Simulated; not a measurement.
Geometry optimisation: input, command and trajectory.

```yaml
crystal:
  lattice:
    - [3.9424667735, 0.0, 0.0]
    - [0.0, 3.9424667735, 0.0]
    - [0.0, 0.0, 3.9424667735]
  atoms:
    - { symbol: Ga, position: [0.0, 0.0, 0.0] }
    - { symbol: Pt, position: [0.0, 0.5, 0.5] }
    - { symbol: Pt, position: [0.5, 0.5, 0.0] }
    - { symbol: Pt, position: [0.5, 0.0, 0.5] }
basis:
  ecutwfc: 420
kpoints:
  mp_grid: { grid: [12, 12, 12] }
hamiltonian:
  xc: pbe
  dispersion: d3bj
scf:
  occupations: { method: gaussian, width: 0.1 }
output:
  forces: true
  stress: true
  eigenvalues: true
relax:
  adjacent_minimum: "off"
  f_tol: 0.005
  max_steps: 50
  cell: { stress_tol: 0.05 }
```

```bash
dft run input.yaml --threads 1 --pin off --max-ram 2560MiB --backend cpu --events-out ev --progress --plain --runs-dir out
```

Method: DFT PBE+D3(BJ), scalar-relativistic, plane waves, PAW.

Of 6 frames 6 are shown, positions in Å and forces in eV/Å; the SCF threshold varies from step to step. Steps run on the plane waves of an earlier cell, with a Pulay correction in the pressure. The basis is chosen afresh for the last frame, the zero of the energies, and at times for earlier ones too; energy and pressure step there, also at an unchanged geometry. The mark taken_back stands on steps that the optimiser undid.

```xyz
4
Lattice="3.9425 0.0000 0.0000 0.0000 3.9425 0.0000 0.0000 0.0000 3.9425" Properties=species:S:1:pos:R:3:forces:R:3 pbc="T T T" step=1 free_energy_over_end_meV_per_atom=11.46 pressure_GPa=-7.18
Ga    0.0000    0.0000    0.0000    0.0000    0.0000    0.0000
Pt    0.0000    1.9712    1.9712    0.0000    0.0000    0.0000
Pt    1.9712    1.9712    0.0000    0.0000    0.0000    0.0000
Pt    1.9712    0.0000    1.9712    0.0000    0.0000    0.0000
4
Lattice="3.8342 0.0000 0.0000 0.0000 3.8342 0.0000 0.0000 0.0000 3.8342" Properties=species:S:1:pos:R:3:forces:R:3 pbc="T T T" step=2 free_energy_over_end_meV_per_atom=29.53 pressure_GPa=13.91 taken_back
Ga    0.0000    0.0000    0.0000    0.0000    0.0000    0.0000
Pt    0.0000    1.9171    1.9171    0.0000    0.0000    0.0000
Pt    1.9171    1.9171    0.0000    0.0000    0.0000    0.0000
Pt    1.9171    0.0000    1.9171    0.0000    0.0000    0.0000
4
Lattice="3.9042 0.0000 0.0000 0.0000 3.9042 0.0000 0.0000 0.0000 3.9042" Properties=species:S:1:pos:R:3:forces:R:3 pbc="T T T" step=3 free_energy_over_end_meV_per_atom=-0.10 pressure_GPa=-0.84
Ga    0.0000    0.0000    0.0000    0.0000    0.0000    0.0000
Pt    0.0000    1.9521    1.9521    0.0000    0.0000    0.0000
Pt    1.9521    1.9521    0.0000    0.0000    0.0000    0.0000
Pt    1.9521    0.0000    1.9521    0.0000    0.0000    0.0000
4
Lattice="3.8993 0.0000 0.0000 0.0000 3.8993 0.0000 0.0000 0.0000 3.8993" Properties=species:S:1:pos:R:3:forces:R:3 pbc="T T T" step=4 free_energy_over_end_meV_per_atom=-0.27 pressure_GPa=0.06
Ga    0.0000    0.0000    0.0000    0.0000    0.0000    0.0000
Pt    0.0000    1.9496    1.9496    0.0000    0.0000    0.0000
Pt    1.9496    1.9496    0.0000    0.0000    0.0000    0.0000
Pt    1.9496    0.0000    1.9496    0.0000    0.0000    0.0000
4
Lattice="3.8996 0.0000 0.0000 0.0000 3.8996 0.0000 0.0000 0.0000 3.8996" Properties=species:S:1:pos:R:3:forces:R:3 pbc="T T T" step=5 free_energy_over_end_meV_per_atom=-0.27 pressure_GPa=0.00
Ga    0.0000    0.0000    0.0000    0.0000    0.0000    0.0000
Pt    0.0000    1.9498    1.9498    0.0000    0.0000    0.0000
Pt    1.9498    1.9498    0.0000    0.0000    0.0000    0.0000
Pt    1.9498    0.0000    1.9498    0.0000    0.0000    0.0000
4
Lattice="3.8996 0.0000 0.0000 0.0000 3.8996 0.0000 0.0000 0.0000 3.8996" Properties=species:S:1:pos:R:3:forces:R:3 pbc="T T T" step=6 free_energy_over_end_meV_per_atom=0.00 pressure_GPa=0.01
Ga    0.0000    0.0000    0.0000    0.0000    0.0000    0.0000
Pt    0.0000    1.9498    1.9498    0.0000    0.0000    0.0000
Pt    1.9498    1.9498    0.0000    0.0000    0.0000    0.0000
Pt    1.9498    0.0000    1.9498    0.0000    0.0000    0.0000
```

The run took 62 s on 1 thread of Arm Neoverse V2 (shared host), peak memory 0.44 GiB.

Spin–orbit coupling is left out, which can shift energies with elements as heavy as these.